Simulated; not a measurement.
Space group P4/nmm:1 (No. 129). a = 3.860 Å, b = 3.860 Å, c = 5.500 Å, α = 90.00°, β = 90.00°, γ = 90.00°
```tsv
atom	site	symmetry	x	y	z
Y	2c	4mm	0.5000	0.0000	0.7096
O	2b	-4m2	0.0000	0.0000	0.5000
F	2a	-4m2	0.5000	0.5000	0.0000
```

Equation of state of this YOF structure (not necessarily the ground state), with shape and atoms relaxed at each volume where symmetry leaves them free. These are results of DFT PBE, scalar-relativistic, plane waves, PAW, not measurements.

Cutoff 420 eV; k points 6×6×4 on the computed 6-atom cell (Γ-centred); Gaussian smearing, width 0.02 eV; no spin polarisation.

| V (Å³/atom) | E − E(largest V) (meV/atom) | P (GPa) | gap on mesh (eV) |
| --- | --- | --- | --- |
| 12.017 | 51.02 | 20.80 | 5.37 |
| 12.427 | 6.45 | 14.25 | 5.34 |
| 12.836 | -22.77 | 8.71 | 5.30 |
| 13.246 | -38.89 | 4.01 | 5.19 |
| 13.656 | -43.90 | 0.02 | 5.08 |
| 14.065 | -39.45 | -3.38 | 4.98 |
| 14.475 | -27.06 | -6.27 | 4.89 |
| 15.021 | 0.00 | -9.46 | 4.77 |

Q: Fit a third-order Birch–Murnaghan equation to E(V).

A: V0 = 13.66 Å³/atom, B0 = 123 GPa, B0' = 4.4.

Wall-clock times with 6 atoms in the input, where recorded: PBE fixed-volume relaxation (7 runs), 4.6 to 5.7 s each on one thread of AMD EPYC 9R45 (Zen 5); PBE cell relaxation, 9.8 s on 4 threads of Arm Neoverse V2. The times give a sense of scale, and aren't a controlled comparison. The hosts were shared with other jobs. The program was a development build.
